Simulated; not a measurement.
Runs of the program on TlFe2S2. Symmetry: I4/mmm, No. 139, tetragonal system. Conventional cell: a = 3.626 Å, b = 3.626 Å, c = 14.529 Å, α = 90.00°, β = 90.00°, γ = 90.00°. Tl (site symmetry 4/mmm) is surrounded by 8 S at 3.34 Å and 4 Tl at 3.63 Å. Around Fe (site symmetry -4m2) lie 4 S at 2.35 Å and 4 Fe at 2.56 Å. S (site symmetry 4mm) is surrounded by 4 Fe at 2.35 Å. The cell comes from a database or a generator and needn't be the stable form of this composition.

```tsv
spin	k mesh	gap on the mesh (eV)	pressure (GPa)	moment (μB)	largest force (eV/Å)
collinear, antiferromagnetic start	10 × 10 × 10	none	-3.8	0.00	1.70
collinear, random start	10 × 10 × 10	none	-3.8	0.00	1.70
off	10 × 10 × 10	none	-9.4	-	3.04
non-collinear, random start	8 × 8 × 8	none	(a)	5.74	0.02
collinear, ferrimagnetic start	10 × 10 × 10	none	-3.8	0.00	1.70
```

Alike in all rows: task single point; level PBE; potentials or basis built-in PAW; cell as given; cutoff (eV) 420; smearing fermi-dirac 0.05 eV.

**Question.** Fill in the values left out.

**Answer.** (a) -0.1.

Caveats: forces of over 1 eV/Å show positions far from the minimum, so gaps and moduli don't describe the material at rest (some runs); the starting moments weren't kept (some runs).

A k mesh can miss the band edges, and the runs leave out spin-orbit coupling on Tl.

A gap of «none» marks a metal or a gap under the smearing width.

Cost: 5 timed runs behind this (PBE single point; inputs of 5 atoms) took 6 s to 1.9 min of wall time each (median 39 s), on 2 threads of Intel Xeon Platinum 8375C (Ice Lake). Launch command: `dft run input.yaml --threads 2 --pin off --max-ram 5632MiB --backend cpu --events-out ev --progress --plain --runs-dir out`. The hosts were shared with other jobs. The program was a development build.
